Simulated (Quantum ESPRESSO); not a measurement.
# PtNi and the effect of the Hubbard U on Ni d, Pt d

```yaml
crystal:
  lattice:
    - [2.70994, 0.00000, 0.00000]
    - [0.00000, 2.70994, 0.00000]
    - [0.00000, 0.00000, 3.57832]
  atoms:
    - { symbol: Pt, position: [0.00000, 0.00000, 0.00000] }
    - { symbol: Ni, position: [0.50000, 0.50000, 0.50000] }
```

The cell comes from a database or a generator and needn't be the stable form of this composition.

Kept alike: task single point; functional PBEsol; k mesh 8 × 8 × 7; occupations fermi-dirac, width 0.05 eV; collinear spin, ferromagnetic start. Program: Quantum ESPRESSO, GBRV 1.5 PBEsol, cutoff 612 eV. The mesh is that of the run's cell of 2 atoms. No spin-orbit coupling.

```tsv
Hubbard U on Ni d, Pt d, U (eV)	pressure (GPa)	largest site moment (μB)
0	-5.90	0.80
1	-4.74	0.85
2	-2.75	0.91
3	0.53	1.03
4	5.06	1.19
5	9.33	1.32
6	?	?
8	21.19	1.63
```

Pressure is positive in compression; the values hold the error of the finite cutoff, so their zero can differ a little from the energy's minimum. For a metal such a mesh leaves the last digits unconverged. How U acts hangs on the program's projectors. The runs hold the magnetic state that their start led to, which needn't be the lowest. Site moments count inside each atom's sphere or projector.

**Question.** Fit the rows shown and predict the run at 6 eV.

**Answer.** A least-squares cubic through the rows shown is pressure = -0.062073 U³ + 0.92106 U² - 0.0201 U - 5.811 (largest miss 0.232); at U = 6 it gives 13.82 GPa. A least-squares cubic through the rows shown is largest site moment = -0.002616 U³ + 0.03384 U² - 0.0001 U + 0.805 (largest miss 0.014); at U = 6 it gives 1.46 μB. The run gave: pressure 13.05 GPa; largest site moment 1.42 μB.

Wall times with 2 atoms in the input: PBEsol+U single point (7 runs), 33 to 38 s each; PBEsol single point, 38 s. They ran on 2 MPI ranks of AMD EPYC 7R43 (Zen 3). Launch command: `OMP_NUM_THREADS=1 mpirun -n 2 pw.x -nk 2 -in pw.in > pw.out`. This isn't a like-for-like benchmark. The hosts were shared with other jobs, which can slow a run. Quantum ESPRESSO was version 7.5.
